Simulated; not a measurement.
Computed with DFT PBE, scalar-relativistic, plane waves, PAW. Settings: cutoff 420 eV, Γ-centred meshes spaced at most about 0.3 Å⁻¹, and about 0.25 Å⁻¹ or finer for metals (2π included), Gaussian smearing. No spin polarisation.

Each guess is relaxed in cell and atoms at zero pressure, on a coarse mesh first where it starts far from rest and then on a converged one. The steps can't lower the symmetry of the start, but it can rise. Energies are static (0 K, no zero-point motion).

Two unrelaxed guesses for SiTe2:

A.

Space group F-43m (No. 216). a = 7.031 Å, b = 7.031 Å, c = 7.031 Å, α = 90.00°, β = 90.00°, γ = 90.00°
```csv
atom,site,symmetry,x,y,z
Si,4c,-43m,0.2500,0.2500,0.2500
Te,4d,-43m,0.2500,0.2500,0.7500
Te,4b,-43m,0.5000,0.0000,0.0000
```

B.

Space group P4mm (No. 99). a = 6.231 Å, b = 6.231 Å, c = 4.753 Å, α = 90.00°, β = 90.00°, γ = 90.00°
| atom | site | symmetry | x | y | z |
| --- | --- | --- | --- | --- | --- |
| Si | 1a | 4mm | 0.0000 | 0.0000 | 0.6097 |
| Si | 1a | 4mm | 0.0000 | 0.0000 | 0.2013 |
| Te | 4f | .m. | 0.1822 | 0.5000 | 0.7549 |

**Question.** Which guess leads to the lower structure, and by how much?

**Answer.** A ends lower, by 11 meV/atom. A: F-43m at 29.0 Å³/atom → F-43m at 30.5 Å³/atom; B: P4mm at 30.8 Å³/atom → P4/mmm at 39.6 Å³/atom. Counting Te atoms around Si (those within 1.25 times the shortest such distance or 1.15 times the sum of covalent radii; a plus sign parts nearer from farther groups; the shortest distance is added where it is long for a bond), the end of A has Si 4+6 from 3.1 Å and the end of B has Si 8 from 4.1 Å. The end of B holds Si–Si chains (shortest 2.19 Å) and Te–Te units of three or more atoms (shortest 2.80 Å); in the end of A the shortest Si–Si distance is 5.06 Å and the shortest Te–Te distance is 3.10 Å, near bonding range too. End of A. Conventional cell: a = 7.154 Å. Si is surrounded by 4 Te at 3.10 Å and 6 Te at 3.58 Å; around Te on its first site lie 4 Te at 3.10 Å and 6 Si at 3.58 Å; Te on its second site is surrounded by 4 Si at 3.10 Å and 4 Te at 3.10 Å. End of B. Conventional cell: a = 7.202 Å, c = 4.576 Å. Si has 1 Si at 2.19 Å and 1 Si at 2.38 Å; Te has 2 Te at 2.80 Å and 1 Te at 3.25 Å.

Ends held by symmetry can be saddle points. Neither end is the lowest form computed: that has the cadmium iodide type, space group P-3m1 (No. 164), is reached from a Materials Project cell and lies 0.67 eV/atom below the better end. Even the lowest of the cells shown lies +0.72 eV/atom against the elements. The k mesh leaves some 4 meV/atom of noise in the energy of each metallic cell. No dispersion correction is applied, so the spacing and binding between layers, chains or molecules are poorly described (P4/mmm), and this can change margins and order among such cells. Spin–orbit coupling, which can matter for Te, is left out. Some candidate types were left out of the draw beforehand, so a known form may be missing.
